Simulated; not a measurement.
# Ionic part of the dielectric constant of GaP at 11 GPa, mode by mode

Method: DFT PBEsol, scalar-relativistic, plane waves, PAW. Settings: 420 eV plane-wave cutoff, Γ-centred 12×12×6 mesh, fixed occupations. No spin polarisation. Phonons by linear response, acoustic sum rule imposed.

The structure is hexagonal, space group P6_3mc (No. 186). Conventional cell: a = 3.699 Å, b = 3.699 Å, c = 6.117 Å, α = 90.00°, β = 90.00°, γ = 120.00°. Ga (site symmetry 3m) has 4 P at 2.27 to 2.28 Å as nearest neighbours. P (site symmetry 3m) is surrounded by 4 Ga at 2.27 to 2.28 Å.

Other phases may be more stable at this pressure. The run warned that the force constants aren't converged on this k mesh, so the frequencies and all that is formed from them are rough.

The primitive cell has V = 72.49 Å³ and ε∞,xx = 9.841. Each polar mode adds Δε = (4.92064×10⁷/V)·S/ν² along x, with S its oscillator strength in e²/amu, ν in cm⁻¹ and V in Å³.

Problem. From these modes, find each Δε and ε0,xx.
```
ν (cm⁻¹) S_xx (e²/amu)
   404.2         0.3098
```

Solution.
```tsv
ν (cm⁻¹)	Δε
404.2	1.29
```

The sum is 1.287, so ε0,xx = 11.13; the run's tensor has 11.13.

Problem. Where do the longitudinal modes lie for a wave vector along x?

Solution. At 430 cm⁻¹. The Lyddane–Sachs–Teller product Π(ν_LO/ν_TO)² = 1.13 matches ε0/ε∞ = 1.13.

This wurtzite form isn't the usual stable structure of the compound at low pressure.

Cost: 1 run of about 8.7 core-minutes, on Arm Neoverse V1 (shared hosts).